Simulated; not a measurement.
## AgB₂: how the free axis answers a strain

AgB₂, P6/mmm, a = 3.022 Å, c = 4.058 Å. The structure is a COD entry; whether it is the stable form wasn't checked. The program: PBE, PAW, 420 eV, Γ-centred 18×18×10 mesh on 3 atoms, Gaussian smearing 0.10 eV; no spin polarisation. Series: uniaxial strain along c, with a, b and atoms relaxed; x is the strain in per cent. y is the change of a in per cent of 3.022 Å.

```tsv
x (%)	y (%)
-3.0	?
-2.0	0.30
-1.0	0.14
0.0	0.00
1.0	-0.14
2.0	-0.27
3.0	-0.39
```

Fit y = c1 x + c2 x² to the other rows, say what c1 measures, and predict the missing y.

Least squares on the rows shown. y = −0.1417 x + 0.003791 x². So −c1 = 0.142 is Poisson's ratio for this pair of axes. At x = -3.0 the fit asked for gives 0.46 %. The run gave 0.47 %, so the fit is 0.01 % too low, a small miss on the scale of the series.

Wall time of the runs with 3 atoms in the input, where recorded: PBE single point, 7.2 s; PBE cell relaxation (6 runs), 74 to 76 s each. They ran on one thread (processor not recorded). Each time covers all that its run computed. The program was a development build.
